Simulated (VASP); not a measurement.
# CdTe (P6_3mc) in VASP: notebook

The runs below take CdTe through single point, with r2SCAN.

All numbers are computed with VASP 6.6.1; they aren't measurements. Logs are shortened: lines on timing, memory, paths and dates and some standing lists are left out, and cuts for length are marked.

## (1) Starting point

The structure is hexagonal, space group P6_3mc (No. 186). Conventional cell: a = 4.633 Å, b = 4.633 Å, c = 7.602 Å, α = 90.00°, β = 90.00°, γ = 120.00°. Te (site symmetry 3m) has 4 Cd at 2.84 to 2.85 Å as nearest neighbours. Around Cd (site symmetry 3m) lie 4 Te at 2.84 to 2.85 Å.

Measurements of this composition are mostly on another form, of space group No. 216.

## (2) Single point, r2SCAN

Contents of INCAR:

```
PREC = Accurate
ENCUT = 350
EDIFF = 1E-6
ISMEAR = 0
SIGMA = 0.05
LREAL = F
LASPH = T
NELM = 100
ALGO = Normal
ISIF = 2
LWAVE = F
LCHARG = F
METAGGA = R2SCAN
LMIXTAU = T
NBANDS = 26
ADDGRID = F
```

Contents of KPOINTS:

```
regular mesh
0
Gamma
  2 2 1
```

Contents of POSCAR:

```
CdTe
1.0
    4.6332671542      0.0000000000      0.0000000000
   -2.3166335771      4.0125270580      0.0000000000
    0.0000000000      0.0000000000      7.6024321800
Te Cd
2 2
Direct
    0.6312480000      0.3140710000      0.8723160000
    0.3231920000      0.6621250000      0.3836760000
    0.6530250000      0.3292040000      0.5078560000
    0.3374040000      0.6721380000      0.0060030000
```

Potentials or basis: VASP PAW PBE potentials, release 64 (Te, Cd).

Run with:

```sh
cat potpaw_PBE.64/Te/POTCAR potpaw_PBE.64/Cd/POTCAR > POTCAR
mpirun -np 1 vasp_std > vasp.out
```

OUTCAR:

```text
PREC = Accurate
   ENCUT = 350
   EDIFF = 1E-6
   ISMEAR = 0
   LREAL = F
   LASPH = T
   NELM = 100
   ISIF = 2
   METAGGA = R2SCAN

 Found      4 irreducible k-points:

 Following reciprocal coordinates:
            Coordinates               Weight
  0.000000  0.000000  0.000000      1.000000
  0.500000  0.000000  0.000000      1.000000
  0.000000  0.500000  0.000000      1.000000
  0.500000  0.500000  0.000000      1.000000
   k-points           NKPTS =      4   k-points in BZ     NKDIM =      4   number of bands    NBANDS=     26
   number of dos      NEDOS =    301   number of ions     NIONS =      4
   total plane-waves  NPLWV =  37632
   dimension x,y,z NGX =    28 NGY =   28 NGZ =   48
   dimension x,y,z NGXF=    56 NGYF=   56 NGZF=   96
   ions per type =               2   2
   NGX,Y,Z   is equivalent  to a cutoff of  10.05, 10.05, 10.50 a.u.
   NGXF,Y,Z  is equivalent  to a cutoff of  20.09, 20.09, 20.99 a.u.
 SYSTEM =  unknown system
   PREC   = accura    normal or accurate (medium, high low for compatibility)
   ISTART =      0    job   : 0-new  1-cont  2-samecut
   ICHARG =      2    charge: 1-file 2-atom 10-const
   ISPIN  =      1    spin polarized calculation?
   LNONCOLLINEAR =      F non collinear calculations
   LSORBIT =      F    spin-orbit coupling
   LASPH  =      T    aspherical Exc in radial PAW
   ENCUT  =  350.0 eV  25.72 Ry    5.07 a.u.   7.07  7.07 11.60*2*pi/ulx,y,z
   NELM   =    100;   NELMIN=  2; NELMDL= -5     # of ELM steps
   EDIFF  = 0.1E-05   stopping-criterion for ELM
   LREAL  =      F    real-space projection
   EDIFFG = 0.1E-04   stopping-criterion for IOM
   NSW    =      0    number of steps for IOM
   IBRION =     -1    ionic relax: 0-MD 1-quasi-New 2-CG
   NFREE  =      0    steps in history (QN), initial steepest desc. (CG)
   ISIF   =      2    stress and relaxation
   ISYM   =      2    0-nonsym 1-usesym 2-fastsym
   POTIM  = 0.5000    time-step for ionic-motion
   TEBEG  =    0.0;   TEEND  =   0.0 temperature during run
   PSTRESS=    0.0 pullay stress
   NELECT =      36.0000    total number of electrons
   NUPDOWN=      -1.0000    fix difference up-down
   EMIN   =  10.00;   EMAX   =-10.00  energy-range for DOS
   EFERMI =   0.00;   METHOD = LEGACY
   ISMEAR =     0;   SIGMA  =   0.05  broadening in eV -4-tet -1-fermi 0-gaus
   EFERMI_NEDOS =   21; number of points for ismear=-14 and -15
   IALGO  =     38    algorithm
   IMIX   =      4    mixing-type and parameters
     AMIX     =   0.40;   BMIX     =  1.00
     AMIX_MAG =   1.60;   BMIX_MAG =  1.00
  volume/ion in A,a.u.               =      35.33       238.45
  Fermi-wavevector in a.u.,A,eV,Ry     =   1.037743  1.961049 14.652250  1.076910
  Thomas-Fermi vector in A             =   2.172195
   LORBIT       =      0    0 simple, 1 ext, 2 COOP (PROOUT), +10 PAW based schemes
   METAGGA = R2SCAN    functional components
   LHFCALC =     F    Hartree Fock is set to
   AEXX    =    0.0000 exact exchange contribution
   IVDW    =     0    specifies the selected vdW correction
   LEPSILON=     F    determine dielectric tensor
   LRPA    =     F    only Hartree local field effects (RPA)
 non-spin polarized calculation
 Gauss-broadening in eV      SIGMA  =   0.05
  energy-cutoff  :      350.00
  volume of cell :      141.34
 maximum number of plane-waves:      2100
   NGX = 15   NGY = 15   NGZ = 23

 number of electron      36.0000004 magnetization

 Free energy of the ion-electron system (eV)
  ---------------------------------------------------
  ext. energy  EPLUGINS =         0.00000000
  ---------------------------------------------------
  free energy    TOTEN  =       -92.17417934 eV

  energy without entropy =      -92.17417934  energy(sigma->0) =      -92.17417934

 E-fermi :   2.1718     XC(G=0):  -8.8791

 val. band max:        1.9400991936   @ k =   0.0000   0.0000   0.0000
 cond. band min:       3.0311878430   @ k =   0.0000   0.0000   0.0000
 fundamental gap:      1.0910886494
 Fermi energy:         2.1718271701

 k-point     1 :       0.0000    0.0000    0.0000
  band No.  band energies     occupation
      1      -9.4304      2.00000
      2      -9.0523      2.00000
      3      -6.7560      2.00000
      4      -6.7404      2.00000
      5      -6.6934      2.00000
      6      -6.6759      2.00000
      7      -6.6404      2.00000
      8      -6.5015      2.00000
      9      -6.4997      2.00000
     10      -6.4730      2.00000
     11      -6.4715      2.00000
     12      -6.1151      2.00000
     13      -2.5043      2.00000
     14       0.9969      2.00000
     15       1.2240      2.00000
     16       1.7978      2.00000
     17       1.8662      2.00000
     18       1.9401      2.00000
     19       3.0312      0.00000
     20       3.9039      0.00000
     21       6.7548      0.00000
     22       6.8356      0.00000
     23       7.0336      0.00000
     24       7.8159      0.00000
     25       8.2162      0.00000
     26       9.4582      0.00000

 k-point     2 :       0.5000    0.0000    0.0000
  band No.  band energies     occupation
      1      -9.0942      2.00000
      2      -8.9353      2.00000
      3      -6.7085      2.00000
      4      -6.7001      2.00000
      5      -6.6001      2.00000
      6      -6.5677      2.00000
      7      -6.5481      2.00000
      8      -6.5139      2.00000
      9      -6.4755      2.00000
     10      -6.4525      2.00000
     11      -6.1344      2.00000
     12      -5.9232      2.00000
     13      -2.3651      2.00000
     14      -1.5781      2.00000
     15      -0.8452      2.00000
     16       0.0529      2.00000
     17       0.6341      2.00000
     18       1.1464      2.00000
     19       4.4651      0.00000
     20       4.8001      0.00000
     21       6.0158      0.00000
     22       7.3396      0.00000
     23       7.9537      0.00000
     24       8.3250      0.00000
     25       9.6834      0.00000
     26      10.4995      0.00000

 k-point     3 :       0.0000    0.5000    0.0000
  band No.  band energies     occupation
      1      -9.0602      2.00000
      2      -8.9461      2.00000
      3      -6.6761      2.00000
      4      -6.6515      2.00000
      5      -6.5987      2.00000
      6      -6.5714      2.00000
      7      -6.5490      2.00000
      8      -6.5120      2.00000
      9      -6.4811      2.00000
     10      -6.4533      2.00000
     11      -6.1239      2.00000
     12      -5.9497      2.00000
     13      -2.3901      2.00000
     14      -1.8882      2.00000
     15      -0.7216      2.00000
     16       0.1095      2.00000
     17       0.4055      2.00000
     18       1.1848      2.00000
     19       4.6527      0.00000
     20       4.9619      0.00000
     21       6.2849      0.00000
     22       7.3570      0.00000
     23       7.7315      0.00000
     24       8.4601      0.00000
     25       9.4914      0.00000
     26      10.5426      0.00000

 k-point     4 :       0.5000    0.5000    0.0000
  band No.  band energies     occupation
      1      -9.0631      2.00000
      2      -8.9428      2.00000
      3      -6.6822      2.00000
      4      -6.6528      2.00000
      5      -6.5935      2.00000
      6      -6.5768      2.00000
      7      -6.5484      2.00000
      8      -6.5128      2.00000
      9      -6.4797      2.00000
     10      -6.4537      2.00000
     11      -6.1245      2.00000
     12      -5.9481      2.00000
     13      -2.3958      2.00000
     14      -1.8613      2.00000
     15      -0.7382      2.00000
     16       0.1120      2.00000
     17       0.4237      2.00000
     18       1.1877      2.00000
     19       4.6417      0.00000
     20       4.9427      0.00000
     21       6.2486      0.00000
     22       7.3604      0.00000
     23       7.7520      0.00000
     24       8.4565      0.00000
     25       9.5113      0.00000
     26      10.5342      0.00000

------------------------ aborting loop because EDIFF is reached ----------------------------------------

  FORCE on cell =-STRESS in cart. coord.  units (eV):
  Direction    XX          YY          ZZ          XY          YZ          ZX
  --------------------------------------------------------------------------------------
  -------------------------------------------------------------------------------------
  Total        2.3060054      3.1140742     -2.3170612     -0.5279055     -0.3005760     -0.2158746
  in kB       26.1404479     35.3005654    -26.2657743     -5.9842385     -3.4072739     -2.4471140
  external PRESSURE =      11.7250797 kB  Pullay stress =       0.0000000 kB

 VOLUME and BASIS-vectors are now :
 -----------------------------------------------------------------------------
  energy-cutoff  :      350.00
  volume of cell :      141.34
      direct lattice vectors                 reciprocal lattice vectors
     4.633267154  0.000000000  0.000000000     0.215830421  0.124609752  0.000000000
    -2.316633577  4.012527058  0.000000000     0.000000000  0.249219503  0.000000000
     0.000000000  0.000000000  7.602432180     0.000000000  0.000000000  0.131536852

 POSITION                                       TOTAL-FORCE (eV/Angst)
 -----------------------------------------------------------------------------------
      2.19715      1.26022      6.63172         0.376818      0.370535      0.188942
     -0.03647      2.65679      2.91687        -0.114680     -0.022219     -0.367898
      2.26299      1.32094      3.86094         0.070796     -0.007207     -0.086139
      0.00619      2.69697      0.04564        -0.332934     -0.341109      0.265094
 -----------------------------------------------------------------------------------
    total drift:                                0.000055     -0.001136     -0.005936

  FREE ENERGIE OF THE ION-ELECTRON SYSTEM (eV)
  ---------------------------------------------------
  free  energy   TOTEN  =       -92.1741793386 eV

  energy  without entropy=      -92.1741793386  energy(sigma->0) =      -92.17417934
```

Wall time 54 s (1 thread of Intel Xeon 6975P-C (Granite Rapids), shared host); peak memory 0.2 GiB.

These settings aren't checked as converged: the numbers below hold their error.

What came out:

```yaml
Free_energy: -92.1742 eV
Pressure: 1.2 GPa
Largest_force: 0.561 eV/Å
Band_gap_on_the_k_mesh: 1.09 eV, direct
```

Caveat: the k mesh is coarse (spacing up to 0.83 Å⁻¹), so the values aren't converged; the PAW data sets were made with another functional, which shifts forces and pressure a little; spin-orbit coupling is left out, which moves the levels of the heavy elements.

## (3) Single point, r2SCAN

Edit INCAR of step 2 so:

```diff
@@ -1,3 +1,3 @@
 PREC = Accurate
-ENCUT = 350
+ENCUT = 400
 EDIFF = 1E-6
```

KPOINTS is that of step 2.

Contents of POSCAR:

```
CdTe
1.0
    4.6332671542      0.0000000000      0.0000000000
   -2.3166335771      4.0125270580      0.0000000000
    0.0000000000      0.0000000000      7.6024321800
Te Cd
2 2
Direct
    0.6666666667      0.3333333333      0.8746354400
    0.3333333333      0.6666666667      0.3746354400
    0.6666666667      0.3333333333      0.5003645600
    0.3333333333      0.6666666667      0.0003645600
```

Potentials or basis: VASP PAW PBE potentials, release 64 (Te, Cd).

Run with:

```sh
cat potpaw_PBE.64/Te/POTCAR potpaw_PBE.64/Cd/POTCAR > POTCAR
mpirun -np 1 vasp_std > vasp.out
```

Wall time 49 s (1 thread of Intel Xeon 6975P-C (Granite Rapids), shared host); peak memory 0.2 GiB.

These settings aren't checked as converged: the numbers below hold their error.

What came out:

```
Free energy            : -92.2297 eV
Pressure               : 0.9 GPa
Largest force          : 0.166 eV/Å
Band gap on the k mesh : 1.15 eV, direct
```

Caveat: the k mesh is coarse (spacing up to 0.83 Å⁻¹), so the values aren't converged; the PAW data sets were made with another functional, which shifts forces and pressure a little; spin-orbit coupling is left out, which moves the levels of the heavy elements.

## (4) Single point, r2SCAN

INCAR is that of step 3.

KPOINTS is that of step 3.

Contents of POSCAR:

```
CdTe
1.0
    4.6332671542      0.0000000000      0.0000000000
   -2.3166335771      4.0125270580      0.0000000000
    0.0000000000      0.0000000000      7.6024321800
Te Cd
2 2
Direct
    0.6312480000      0.3140710000      0.8723160000
    0.3231920000      0.6621250000      0.3836760000
    0.6530250000      0.3292040000      0.5078560000
    0.3374040000      0.6721380000      0.0060030000
```

Run with:

```sh
cat potpaw_PBE.64/Te/POTCAR potpaw_PBE.64/Cd/POTCAR > POTCAR
mpirun -np 1 vasp_std > vasp.out
```

It took 62 s on 1 thread of Intel Xeon 6975P-C (Granite Rapids), shared host; peak memory 0.2 GiB.

The run converged, but some of its settings lie outside the range that counts as converged, so its numbers aren't taken as properties of the crystal.

Results:

```
Free energy            : -92.1769 eV
Pressure               : 1.2 GPa
Largest force          : 0.559 eV/Å
Band gap on the k mesh : 1.10 eV, direct
```

Caveat: the k mesh is coarse (spacing up to 0.83 Å⁻¹), so the values aren't converged; the PAW data sets were made with another functional, which shifts forces and pressure a little; spin-orbit coupling is left out, which moves the levels of the heavy elements.

## (5) The reference run

An earlier run on the cell as given: functional PBE; potentials or basis VASP PAW PBE potentials, release 64 (Te, Cd); cutoff 520 eV; k mesh 7 × 7 × 4; occupations fermi-dirac, width 0.05 eV; no spin polarisation.

* Pressure: 1.1 GPa
* Band gap on the k mesh: 0.69 eV, direct
